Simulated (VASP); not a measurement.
# Na2Te in VASP: one cell, several levels of theory

Aim: gap, levels, forces and stress of the known phase of Na2Te with 3 atoms a cell, under -2.7 % biaxial strain in x and y, z held at fixed geometry. Runs: PBE, r2SCAN.

The COD entry's cell or inner coordinates are ideal or old and differ from later refinements, so a difference from it is no clean test against experiment.

Program: VASP 6.6.1. PAW datasets, plane waves. Calculated at 0 K for a non-magnetic cell.

## Step 1: The structure to begin with

The cell comes from an earlier relaxation with r2SCAN in another program, then strained, with the atoms relaxed again.

The symmetry is I4/mmm (No. 139, tetragonal); conventional cell a = 5.008 Å, c = 7.278 Å, 30.42 Å³ an atom. Around Na lie 4 Te at 3.10 Å and 4 Na at 3.54 Å; around Te lie 8 Na at 3.10 Å.

The structure in full:

```xyz
3
Lattice="0.0000 3.5412 3.6391 3.5412 0.0000 3.6391 3.5412 3.5412 0.0000" Properties=species:S:1:pos:R:3 pbc="T T T"
Na    1.7706    1.7706    1.8195
Na    5.3118    5.3118    5.4586
Te    0.0000    0.0000    0.0000
```

## Step 2: Single point with PBE

File INCAR:

```
ENCUT = 520.000000
SIGMA = 0.020000
EDIFF = 1.00e-07
GGA = PE
PREC = Accurate
IBRION = -1
ISIF = 2
ISMEAR = -1
NBANDS = 17
NELM = 120
NSW = 0
LASPH = .TRUE.
LCHARG = .FALSE.
LWAVE = .FALSE.
LREAL = .FALSE.
```

File KPOINTS:

```
KPOINTS created by Atomic Simulation Environment
0
Gamma
6 6 6
0 0 0
```

File KPOINTS_OPT:

```
special points
6
Reciprocal
0.0000000000 0.0000000000 0.0000000000 1
0.5000000000 0.0000000000 0.5000000000 1
0.6250000000 0.2500000000 0.6250000000 1
0.3750000000 0.3750000000 0.7500000000 1
0.5000000000 0.5000000000 0.5000000000 1
0.5000000000 0.2500000000 0.7500000000 1
```

File POSCAR:

```
Na Te
 1.0000000000000000
     0.0000000000000000    3.5411844710999998    3.6390756048999999
     3.5411844710999998    0.0000000000000000    3.6390756048999999
     3.5411844710999998    3.5411844710999998    0.0000000000000000
 Na  Te
   2   1
Cartesian
  1.7705922355500003  1.7705922355500003  1.8195378024500004
  5.3117767066500008  5.3117767066500008  5.4586134073500006
  0.0000000000000000  0.0000000000000000  0.0000000000000000
```

The run uses the recommended PBE PAW datasets (20 valence electrons a neutral cell).

Command:

```bash
$ mpirun -np 1 vasp_std
```

Standard output, without the iteration lines:

```text
POSCAR found type information on POSCAR NaTe
 POSCAR found :  2 types and       3 ions
 LDA part: xc-table for (Slater+PW92), standard interpolation
 POSCAR, INCAR and KPOINTS ok, starting setup
 FFT: planning ... GRIDC
 FFT: planning ... GRID_SOFT
 FFT: planning ... GRID
 WAVECAR not read
 entering main loop
 Start KPOINTS_OPT (optional k-point list driver)
k-point batch [1-6\6]
```

OSZICAR:

```text
N       E                     dE             d eps       ncg     rms          rms(c)
DAV:   1     0.138408577657E+03    0.13841E+03   -0.98029E+03  1020   0.112E+03
DAV:   2     0.112142254283E+00   -0.13830E+03   -0.13536E+03  1048   0.296E+02
DAV:   3    -0.869486284157E+01   -0.88070E+01   -0.87754E+01  1368   0.808E+01
DAV:   4    -0.885154842856E+01   -0.15669E+00   -0.15658E+00  1170   0.113E+01
DAV:   5    -0.885701025025E+01   -0.54618E-02   -0.54617E-02  1444   0.199E+00    0.261E+00
DAV:   6    -0.857070938521E+01    0.28630E+00   -0.38861E-01  1195   0.268E+00    0.166E+00
DAV:   7    -0.852693752864E+01    0.43772E-01   -0.24783E-01  1192   0.183E+00    0.967E-01
DAV:   8    -0.853666420596E+01   -0.97267E-02   -0.18143E-02  1047   0.971E-01    0.283E-01
DAV:   9    -0.853614003577E+01    0.52417E-03   -0.95083E-04  1245   0.293E-01    0.914E-02
DAV:  10    -0.853657656134E+01   -0.43653E-03   -0.79365E-04  1048   0.183E-01    0.377E-02
DAV:  11    -0.853660320478E+01   -0.26643E-04   -0.11266E-04  1132   0.850E-02    0.748E-03
DAV:  12    -0.853660977190E+01   -0.65671E-05   -0.18577E-05  1092   0.192E-02    0.560E-03
DAV:  13    -0.853660977407E+01   -0.21739E-08   -0.12114E-06  1277   0.514E-03    0.201E-03
DAV:  14    -0.853660978281E+01   -0.87325E-08   -0.28263E-07  1150   0.183E-03
   1 F= -.85366098E+01 E0= -.85366098E+01  d E =-.421025E-12
       N       E                     dE             ncg
DAV:   1     0.204386720417E+03   -0.35864E+04      204
DAV:   2    -0.592195646668E+03   -0.79658E+03      212
DAV:   3    -0.639059476891E+03   -0.46864E+02      267
DAV:   4    -0.639837742592E+03   -0.77827E+00      247
DAV:   5    -0.639865892574E+03   -0.28150E-01      309
DAV:   6    -0.639866375575E+03   -0.48300E-03      262
DAV:   7    -0.639866382160E+03   -0.65847E-05      301
DAV:   8    -0.639866382226E+03   -0.66384E-07      230
```

The lines after F= are the extra pass for the points of KPOINTS_OPT, at fixed density; their E is not a total energy.

OUTCAR, selected sections:

```text
k-points           NKPTS =     30   k-points in BZ     NKDIM =     30   number of bands    NBANDS=     17

   NELECT =      20.0000    total number of electrons

   dimension x,y,z NGX =    40 NGY =   40 NGZ =   40
   dimension x,y,z NGXF=    80 NGYF=   80 NGZF=   80

  energy-cutoff  :      520.00
  volume of cell :       91.27
      direct lattice vectors                 reciprocal lattice vectors
     0.000000000  3.541184471  3.639075605    -0.141195694  0.141195694  0.137397530
     3.541184471  0.000000000  3.639075605     0.141195694 -0.141195694  0.137397530
     3.541184471  3.541184471  0.000000000     0.141195694  0.141195694 -0.137397530

 k-points in reciprocal lattice and weights: KPOINTS created by Atomic Simulation Env
   0.00000000  0.00000000  0.00000000       0.005
   0.16666667 -0.00000000  0.00000000       0.037
   0.33333333  0.00000000  0.00000000       0.037
   0.50000000 -0.00000000  0.00000000       0.019
   0.16666667  0.16666667  0.00000000       0.009
   0.33333333  0.16666667  0.00000000       0.037
   0.50000000  0.16666667  0.00000000       0.037
  -0.33333333  0.16666667  0.00000000       0.037
[... 22 more k-points ...]

 E-fermi :   1.5622

 k-point     1 :       0.0000    0.0000    0.0000
  band No.  band energies     occupation
      1     -21.8490      2.00000
      2     -21.8490      2.00000
      3     -21.8371      2.00000
      4     -21.8222      2.00000
      5     -21.8222      2.00000
      6     -21.8191      2.00000
      7      -8.2104      2.00000
      8       1.0183      2.00000
      9       1.0758      2.00000
     10       1.0758      2.00000
     11       3.2865      0.00000
     12       6.9054      0.00000
     13       6.9054      0.00000
     14       6.9240      0.00000
     15       8.5457      0.00000
     16       8.8637      0.00000
     17       9.8474      0.00000

 k-point     2 :       0.1667   -0.0000    0.0000
  band No.  band energies     occupation
      1     -21.8476      2.00000
      2     -21.8472      2.00000
      3     -21.8361      2.00000
      4     -21.8245      2.00000
      5     -21.8241      2.00000
      6     -21.8206      2.00000
      7      -8.1462      2.00000
      8       0.3522      2.00000
      9       0.9748      2.00000
     10       1.0282      2.00000
     11       4.0465      0.00000
     12       6.7378      0.00000
     13       7.0601      0.00000
     14       7.0889      0.00000
     15       8.1150      0.00000
     16       8.3021      0.00000
     17       9.5751      0.00000

 k-point     3 :       0.3333    0.0000    0.0000
  band No.  band energies     occupation
      1     -21.8436      2.00000
      2     -21.8425      2.00000
      3     -21.8334      2.00000
      4     -21.8302      2.00000
      5     -21.8291      2.00000
      6     -21.8243      2.00000
      7      -8.0106      2.00000
      8      -0.5320      2.00000
      9       0.8578      2.00000
     10       0.9397      2.00000
     11       4.6554      0.00000
     12       6.7180      0.00000
     13       6.8897      0.00000
     14       7.0603      0.00000
     15       8.8834      0.00000
     16       8.9180      0.00000
     17       9.2847      0.00000

 k-point     4 :       0.5000   -0.0000    0.0000
  band No.  band energies     occupation
      1     -21.8382      2.00000
      2     -21.8368      2.00000
      3     -21.8364      2.00000
      4     -21.8354      2.00000
      5     -21.8290      2.00000
      6     -21.8288      2.00000
      7      -7.9387      2.00000
      8      -0.8787      2.00000
      9       0.8036      2.00000
     10       0.8983      2.00000
     11       4.6871      0.00000
     12       6.5274      0.00000
     13       6.6874      0.00000
     14       7.2691      0.00000
     15      10.0431      0.00000
     16      10.5077      0.00000
     17      10.6359      0.00000

 k-point     5 :       0.1667    0.1667    0.0000
  band No.  band energies     occupation
      1     -21.8500      2.00000
      2     -21.8500      2.00000
      3     -21.8309      2.00000
      4     -21.8265      2.00000
      5     -21.8215      2.00000
      6     -21.8215      2.00000
      7      -8.1279      2.00000
      8       0.3180      2.00000
      9       0.9042      2.00000
     10       0.9042      2.00000
     11       4.2891      0.00000
     12       6.3851      0.00000
     13       7.0339      0.00000
     14       7.4079      0.00000
     15       7.4079      0.00000
     16       9.1573      0.00000
     17      10.7683      0.00000

 k-point     6 :       0.3333    0.1667    0.0000
  band No.  band energies     occupation
      1     -21.8494      2.00000
      2     -21.8490      2.00000
      3     -21.8332      2.00000
      4     -21.8253      2.00000
      5     -21.8232      2.00000
      6     -21.8229      2.00000
      7      -8.0173      2.00000
      8      -0.3076      2.00000
      9       0.6942      2.00000
     10       0.7849      2.00000
     11       4.9469      0.00000
     12       6.2700      0.00000
     13       6.4967      0.00000
     14       7.5642      0.00000
     15       8.3897      0.00000
     16       9.5326      0.00000
     17      10.2378      0.00000

 k-point     7 :       0.5000    0.1667    0.0000
  band No.  band energies     occupation
      1     -21.8457      2.00000
      2     -21.8444      2.00000
      3     -21.8383      2.00000
      4     -21.8286      2.00000
      5     -21.8276      2.00000
      6     -21.8204      2.00000
      7      -7.9205      2.00000
      8      -0.7161      2.00000
      9       0.4238      2.00000
     10       0.7801      2.00000
     11       5.2161      0.00000
     12       5.9337      0.00000
     13       7.2022      0.00000
     14       7.4257      0.00000
     15       9.1785      0.00000
     16      10.4138      0.00000
     17      10.6814      0.00000

[... the tables of k-points 8 to 30 left out ...]

  Total        1.1125974      1.1125974      0.7851776      0.0000000      0.0000000      0.0000000
  in kB       19.5312691     19.5312691     13.7835250      0.0000000      0.0000000      0.0000000
  external PRESSURE =      17.6153544 kB  Pullay stress =       0.0000000 kB

 POSITION                                       TOTAL-FORCE (eV/Angst)
 -----------------------------------------------------------------------------------
      1.77059      1.77059      1.81954        -0.000000     -0.000000      0.000000
      5.31178      5.31178      5.45861        -0.000000      0.000000     -0.000000
      0.00000      0.00000      0.00000         0.000000      0.000000      0.000000
 -----------------------------------------------------------------------------------
    total drift:                                0.000000     -0.000000      0.000000

  FREE ENERGIE OF THE ION-ELECTRON SYSTEM (eV)
  ---------------------------------------------------
  free  energy   TOTEN  =        -8.5366097828 eV

  energy  without entropy=       -8.5366097828  energy(sigma->0) =       -8.53660978
```

Run time: 57 s. Hardware: 1 MPI rank of Intel Xeon Platinum 8488C, shared host; peak memory 0.25 GiB.

The levels at the points of KPOINTS_OPT are read from vasprun.xml.

Near the gap, in eV above the top of the last filled band v; c is the band after it:

```
point    v−1      v     c   c+1
    Γ   0.00   0.00  2.21  5.83
    X  -0.69  -0.68  3.00  4.15
    U  -1.22  -0.55  3.61  5.08
    K  -1.18  -0.46  3.68  5.24
    L  -0.27  -0.18  3.61  5.45
    W  -1.28  -0.79  4.18  5.83
```

PBE gives a direct gap of 2.21 eV at Γ. The pressure is 1.76 GPa; the forces vanish within 0.01 eV/Å.

[end of part 1 of 2]
